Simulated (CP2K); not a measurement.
# ZnPt (P4/mmm) in CP2K: reference runs, part 2 of 2

CP2K 2026.2. Earlier steps stand in the parts before.

## Step 3: Single point, PBE (atoms moved at random, drawn with an rms of 0.05 Å)

The input, znpt_scf.inp:

```
&GLOBAL
  PROJECT znpt_scf
  RUN_TYPE ENERGY_FORCE
  PRINT_LEVEL LOW
&END GLOBAL
&FORCE_EVAL
  METHOD QS
  STRESS_TENSOR ANALYTICAL
  &DFT
    BASIS_SET_FILE_NAME BASIS_MOLOPT_UZH
    POTENTIAL_FILE_NAME POTENTIAL_UZH
    &MGRID
      CUTOFF 450
      REL_CUTOFF 60
      NGRIDS 4
    &END MGRID
    &QS
      METHOD GPW
      EPS_DEFAULT 1.0E-10
    &END QS
    &KPOINTS
      SCHEME MONKHORST-PACK 9 9 8
      GAMMA_CENTERED T
      SYMMETRY T
      SYMMETRY_BACKEND SPGLIB
    &END KPOINTS
    &SCF
      SCF_GUESS ATOMIC
      EPS_SCF 1.0E-6
      MAX_SCF 100
      ADDED_MOS 13
      CHOLESKY OFF
      EPS_EIGVAL 1.0E-7
      &DIAGONALIZATION ON
        ALGORITHM STANDARD
      &END DIAGONALIZATION
      &MIXING ON
        METHOD BROYDEN_MIXING
        ALPHA 0.4
        BETA 1.5
        NBUFFER 8
      &END MIXING
      &SMEAR ON
        METHOD FERMI_DIRAC
        ELECTRONIC_TEMPERATURE [K] 580.226
      &END SMEAR
    &END SCF
    &XC
      &XC_FUNCTIONAL
        &GGA_X_PBE
        &END GGA_X_PBE
        &GGA_C_PBE
        &END GGA_C_PBE
      &END XC_FUNCTIONAL
    &END XC
    &PRINT
      &KPOINTS ON
      &END KPOINTS
      &MULLIKEN ON
      &END MULLIKEN
      &MO ON
        ENERGIES T
        OCCUPATION_NUMBERS T
        &EACH
          QS_SCF 0
        &END EACH
        ADD_LAST NUMERIC
      &END MO
      &LOWDIN ON
      &END LOWDIN
      &HIRSHFELD ON
        SHAPE_FUNCTION DENSITY
      &END HIRSHFELD
    &END PRINT
  &END DFT
  &SUBSYS
    &CELL
      A 2.8640000000 0.0000000000 0.0000000000
      B 0.0000000000 2.8640000000 0.0000000000
      C 0.0000000000 0.0000000000 3.5100000000
      PERIODIC XYZ
    &END CELL
    &COORD
      SCALED
      Pt  -0.0166430000 0.0075000000 -0.0063270000
      Zn  0.4817180000 0.4861850000 0.4980940000
    &END COORD
    &KIND Pt
      BASIS_SET TZVP-MOLOPT-PBE-GTH-q18
      POTENTIAL GTH-PBE-q18
    &END KIND
    &KIND Zn
      BASIS_SET TZVP-MOLOPT-PBE-GTH-q12
      POTENTIAL GTH-PBE-q12
    &END KIND
    &PRINT
      &ATOMIC_COORDINATES ON
      &END ATOMIC_COORDINATES
      &CELL ON
      &END CELL
      &SYMMETRY ON
      &END SYMMETRY
    &END PRINT
  &END SUBSYS
  &PRINT
    &FORCES ON
    &END FORCES
    &STRESS_TENSOR ON
    &END STRESS_TENSOR
  &END PRINT
&END FORCE_EVAL
```

Potentials or basis: POTENTIAL_UZH Pt GTH-PBE-q18, Zn GTH-PBE-q12; TZVP-MOLOPT-PBE-GTH basis.

On the command line:

```bash
$ OMP_NUM_THREADS=1 cp2k.psmp -i znpt_scf.inp -o znpt_scf.out
```

znpt_scf.out:

```text

 CP2K| version string:                                       CP2K version 2026.2
 CP2K| Input file name                                              znpt_scf.inp

 GLOBAL| Force Environment number                                              1
 GLOBAL| Basis set file name                                    BASIS_MOLOPT_UZH
 GLOBAL| Potential file name                                       POTENTIAL_UZH
 GLOBAL| MM Potential file name                                     MM_POTENTIAL
 GLOBAL| Coordinate file name                                      __STD_INPUT__
 GLOBAL| Method name                                                        CP2K
 GLOBAL| Project name                                                   znpt_scf
 GLOBAL| Run type                                                   ENERGY_FORCE
 GLOBAL| FFT library                                                       FFTW3
[... 6 lines left out ...]
 GLOBAL| Total number of message passing processes                             1
 GLOBAL| Number of threads for this process                                    1
 GLOBAL| CPU model name                                                  UNKNOWN

 CELL| Volume [angstrom^3]:                                            28.790761
 CELL| Vector a [angstrom]:       2.864     0.000     0.000   |a| =     2.864000
 CELL| Vector b [angstrom]:       0.000     2.864     0.000   |b| =     2.864000
 CELL| Vector c [angstrom]:       0.000     0.000     3.510   |c| =     3.510000
 CELL| Angle (b,c), alpha [degree]:                                    90.000000
 CELL| Angle (a,c), beta  [degree]:                                    90.000000
 CELL| Angle (a,b), gamma [degree]:                                    90.000000
 CELL| Numerically orthorhombic:                                             YES
 CELL| Periodicity                                                           XYZ

 CELL_REF| Volume [angstrom^3]:                                        28.790761
 CELL_REF| Vector a [angstrom     2.864     0.000     0.000   |a| =     2.864000
 CELL_REF| Vector b [angstrom     0.000     2.864     0.000   |b| =     2.864000
 CELL_REF| Vector c [angstrom     0.000     0.000     3.510   |c| =     3.510000
 CELL_REF| Angle (b,c), alpha [degree]:                                90.000000
 CELL_REF| Angle (a,c), beta  [degree]:                                90.000000
 CELL_REF| Angle (a,b), gamma [degree]:                                90.000000
 CELL_REF| Numerically orthorhombic:                                         YES
 CELL_REF| Periodicity                                                       XYZ

[... 8 lines left out ...]
 TOTAL NUMBERS AND MAXIMUM NUMBERS

  Total number of            - Atomic kinds:                                   2
                             - Atoms:                                          2
                             - Shell sets:                                     2
                             - Shells:                                        21
                             - Primitive Cartesian functions:                 12
                             - Cartesian basis functions:                     81
                             - Spherical basis functions:                     69

  Maximum angular momentum of- Orbital basis functions:                        3
                             - Local part of the GTH pseudopotential:          2
                             - Non-local part of the GTH pseudopotential:      5

 MODULE QUICKSTEP: ATOMIC COORDINATES IN ANGSTROM

   Atom Kind Element         X             Y             Z       Z(eff)     Mass
      1    1 Pt   78     -0.047666      0.021480     -0.022208  18.0000 195.0840
      2    2 Zn   30      1.379640      1.392434      1.748310  12.0000  65.3800

 Crystal Symmetry Information
       International Symbol:                                                  P1
       Point Group Symbol:                                                     1
       Schoenflies Symbol:                                                  C1^1
       Number of Symmetry Operations:                                          1

[... 88 lines left out ...]

 SCF WAVEFUNCTION OPTIMIZATION

  Step     Update method      Time    Convergence         Total energy    Change
  ------------------------------------------------------------------------------
     1 NoMix/Diag. 0.40E+00   12.0     1.53573020      -181.1827595250 -1.81E+02
     2 Broy./Diag. 0.40E+00    8.8     0.08291130      -181.8579845825 -6.75E-01
     3 Broy./Diag. 0.40E+00    8.8     0.08556071      -181.2022390365  6.56E-01
     4 Broy./Diag. 0.40E+00    8.7     0.02775472      -180.8053730330  3.97E-01
     5 Broy./Diag. 0.40E+00    8.8     0.00423298      -180.8075897316 -2.22E-03
     6 Broy./Diag. 0.40E+00    8.7     0.00322711      -180.8183253778 -1.07E-02
     7 Broy./Diag. 0.40E+00    9.2     0.00189103      -180.8144677344  3.86E-03
     8 Broy./Diag. 0.40E+00    9.4     0.00020710      -180.8146463431 -1.79E-04
     9 Broy./Diag. 0.40E+00    9.0     0.00034804      -180.8152019503 -5.56E-04
    10 Broy./Diag. 0.40E+00    8.8     0.00004628      -180.8152779602 -7.60E-05
    11 Broy./Diag. 0.40E+00    8.8     0.00001324      -180.8152538474  2.41E-05
    12 Broy./Diag. 0.40E+00    8.8     0.00001315      -180.8152520671  1.78E-06
    13 Broy./Diag. 0.40E+00    8.7     0.00000154      -180.8152534874 -1.42E-06
    14 Broy./Diag. 0.40E+00    8.7     0.00000052      -180.8152535493 -6.20E-08

  *** SCF run converged in    14 steps ***

  Electronic density on regular grids:        -29.9999999993        0.0000000007
  Core density on regular grids:               29.9999999977       -0.0000000023
  Total charge density on r-space grids:       -0.0000000016
  Total charge density g-space grids:          -0.0000000016

  Overlap energy of the core charge distribution:               0.00000000054410
  Self energy of the core charge distribution:               -262.49091051152834
  Core Hamiltonian energy:                                     66.18550189412603
  Hartree energy:                                              36.28394042409091
  Exchange-correlation energy:                                -20.79365261775916
  Electronic entropic energy:                                  -0.00013273921317
  Fermi energy:                                                 0.42349706468055

  Total energy:                                              -180.81525354933703
  Total energy (extrapolated to T->0):                       -180.81518717973046

 MO| EIGENVALUES AND OCCUPATION NUMBERS FOR K POINT 1
 MO|
 MO|  Index      Eigenvalue [a.u.]        Eigenvalue [eV]             Occupation
 MO|      1              -3.180056             -86.533731               2.000000
 MO|      2              -1.518775             -41.327957               2.000000
 MO|      3              -1.518716             -41.326374               2.000000
 MO|      4              -1.515359             -41.235020               2.000000
 MO|      5               0.146837               3.995629               2.000000
 MO|      6               0.153025               4.164014               2.000000
[... 462 lines left out ...]
 MO|     27               1.515096              41.227870               0.000000
 MO|     28               1.641999              44.681078               0.000000
 MO| Sum:                                                              28.008985
 MO| E(Fermi):            0.423497 a.u.         11.523941 eV

 [... the levels of further k-points ...]

 !-----------------------------------------------------------------------------!
                     Mulliken Population Analysis

 #  Atom  Element  Kind  Atomic population                           Net charge
       1     Pt       1         17.989086                              0.010914
       2     Zn       2         12.010914                             -0.010914
 # Total charge                             30.000000                 -0.000000

 !-----------------------------------------------------------------------------!

 !-----------------------------------------------------------------------------!
                           Hirshfeld Charges

  #Atom  Element  Kind  Ref Charge     Population                    Net charge
      1       Pt     1      18.000         18.073                        -0.073
      2       Zn     2      12.000         11.927                         0.073

  Total Charge                                                           -0.000
 !-----------------------------------------------------------------------------!

 LOWDIN POPULATION ANALYSIS

 #  Atom  Element  Kind  Atomic population                           Net charge
       1     Pt       1         17.248990                              0.751010
       2     Zn       2         12.751010                             -0.751010
 # Total charge                             30.000000                 -0.000000

 ENERGY| Total FORCE_EVAL ( QS ) energy [hartree]           -180.815253934519319

 FORCES| Atomic forces [hartree/bohr]
 FORCES|   Atom     x               y               z               |f|
 FORCES|      1 -4.26314184E-04 -5.26979842E-03  2.18478826E-03   5.72064846E-03
 FORCES|      2  2.97977465E-03  6.10544886E-03 -9.40707137E-04   6.85860719E-03
 FORCES| Sum     2.55346047E-03  8.35650442E-04  1.24408112E-03
 FORCES| Total atomic force                                       2.96077859E-03

 STRESS| Analytical stress tensor [bar]
 STRESS|                        x                   y                   z
 STRESS|      x        3.62594213730E+04   2.23691969537E+02  -2.56550453898E+02
 STRESS|      y        2.23691969537E+02   3.51677503722E+04  -1.52559429781E+03
 STRESS|      z       -2.56550453898E+02  -1.52559429781E+03   3.14091534972E+04
 STRESS| 1/3 Trace                                             3.42787750808E+04
 STRESS| Determinant                                           3.99636649889E+13

 STRESS| Eigenvectors and eigenvalues of the analytical stress tensor [bar]
 STRESS|                        1                   2                   3
 STRESS| Eigenvalues   3.08626890566E+04   3.55805622391E+04   3.63930739468E+04
 STRESS|      x           0.031031437763     -0.397415093730      0.917114111300
 STRESS|      y           0.332425568445      0.869425852552      0.365502295969
 STRESS|      z           0.942618847315     -0.293530118028     -0.159090472675
```

Wall time 2.4 min (1 thread of Arm Neoverse V2, shared host); peak memory 0.51 GiB.

Results:

```yaml
Free_energy: -4920.2333 eV
Pressure: 3.4 GPa
Band_gap_on_the_k_mesh: none (metal or under the smearing width)
Mulliken_charges: Pt +0.01; Zn -0.01 e
Hirshfeld_charges: Pt -0.07; Zn +0.07 e
```

Levels at points of the mesh, in eV from the Fermi level:
```tsv
k point	band 12	band 13	band 14	band 15	band 16	band 17	band 18	band 19
(0.00, 0.00, 0.00)	-4.01	-1.52	-1.51	-0.94	2.39	8.37	8.39	9.00
(0.00, 0.00, 0.50)	-4.91	-2.41	-2.40	-1.91	-1.01	13.11	13.80	13.94
```

Caveat: Mulliken charges move with the basis; the magnetic or orbital state may not be the lowest; the basis of atomic orbitals isn't converged, which shifts pressures, moduli and gaps. The run has no spin-orbit coupling, so splittings on Pt are missing.
